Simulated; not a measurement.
# TiPd: properties at the relaxed cell

One table from this session's results is given with a row withheld; the runs are named, their logs left out.

Method: DFT r2SCAN, scalar-relativistic, plane waves, PAW.

1 further run of the same task is left out (set aside as unsound or not needed).

**Starting point**

It takes space group Pm-3m (No. 221, cubic). Conventional cell: a = 3.155 Å, b = 3.155 Å, c = 3.155 Å, α = 90.00°, β = 90.00°, γ = 90.00°. Ti (site symmetry m-3m) is surrounded by 8 Pd at 2.73 Å. Around Pd (site symmetry m-3m) lie 8 Ti at 2.73 Å.

Structure file:

```cif
data_structure
_symmetry_space_group_name_H-M 'P 1'
_symmetry_Int_Tables_number 1
_cell_length_a 3.1554
_cell_length_b 3.1554
_cell_length_c 3.1554
_cell_angle_alpha 90.000
_cell_angle_beta 90.000
_cell_angle_gamma 90.000
_cell_volume 31.42
loop_
_atom_site_label
_atom_site_type_symbol
_atom_site_fract_x
_atom_site_fract_y
_atom_site_fract_z
_atom_site_occupancy
Ti1 Ti 0.50000 0.50000 0.50000 1
Pd1 Pd 0.00000 0.00000 0.00000 1
```

It is the result of an earlier relaxation at this level (volume 15.71 Å³/atom; gap on the mesh: none (metal)).

Set-up of the first run:

input.yaml reads:

```yaml
crystal:
  lattice:
    - [3.1553904686, 0.0, 0.0]
    - [0.0, 3.1553904686, 0.0]
    - [0.0, 0.0, 3.1553904686]
  atoms:
    - { symbol: Ti, position: [0.5, 0.5, 0.5] }
    - { symbol: Pd, position: [0.0, 0.0, 0.0] }
basis:
  ecutwfc: 500
kpoints:
  mp_grid: { grid: [14, 14, 14] }
  band_path:
    path:
      - [[0.0, 0.0, 0.0], [0.0, 0.5, 0.0], [0.5, 0.5, 0.0], [0.0, 0.0, 0.0], [0.5, 0.5, 0.5], [0.0, 0.5, 0.0]]
      - [[0.5, 0.5, 0.5], [0.5, 0.5, 0.0]]
    npoints: 14
hamiltonian:
  xc: r2scan
scf:
  occupations: { method: gaussian, width: 0.1 }
  n_extra_bands: 6
output:
  forces: true
  stress: true
  eigenvalues: true
  populations: true
  dos: { projected: true, de: 0.02, nscf_kmesh: { grid: [21, 21, 21] } }
  bader: true
```

Launch:

```console
$ dft run input.yaml --threads 1 --pin off --max-ram 2560MiB --backend cpu --events-out ev --progress --plain --runs-dir out
```

Steps of the session up to this table: Static run: bands, density of states and charges; Back to the database's cell; Point at V/V0 = 0.97; Volume × 1.03; Volume × 0.94; Volume × 1.06; The cell scaled to 0.91 of its volume; Point at V/V0 = 1.10; Point at V/V0 = 0.88.

One table of the session follows, with a row left open; its other results are not shown here.

It belongs to the step «Equation of state». 

```
volume (Å³/atom)  energy above the lowest point (meV/atom)  pressure (GPa)
          13.823                                     145.6           27.92
          14.295                                         ?               ?
          14.766                                      32.3           11.68
          15.237                                       7.6            5.36
          15.708                                       0.0           -0.01
          16.180                                       7.0           -4.57
          16.651                                      26.3           -8.44
          17.279                                      68.0          -12.69
```

Q: Estimate the row for volume (Å³/atom) = 14.295 from the others.

Worked estimate for «energy above the lowest point (meV/atom)». A straight line through the neighbours (13.823, 145.6) and (14.766, 32.3) gives 145.6 + (32.3 − 145.6) × (14.295 − 13.823) / (14.766 − 13.823) = 88.9; a parabola fitted to 3 rows on both sides gives 78.2.

As computed: energy above the lowest point (meV/atom): 77.1; pressure (GPa): 19.13. In «energy above the lowest point (meV/atom)» the line misses by +11.8 and the parabola by +1.1.

Wall time of the runs with 2 atoms in the input, where recorded: r2SCAN single point (9 runs), 6.5 to 25 s each; r2SCAN cell relaxation, 37 s. They ran on one thread of Arm Neoverse V2 or Intel Xeon at 2.5 GHz (Skylake/Cascade Lake). Each time covers all that its run computed. The hosts were shared with other jobs. The program was a development build.
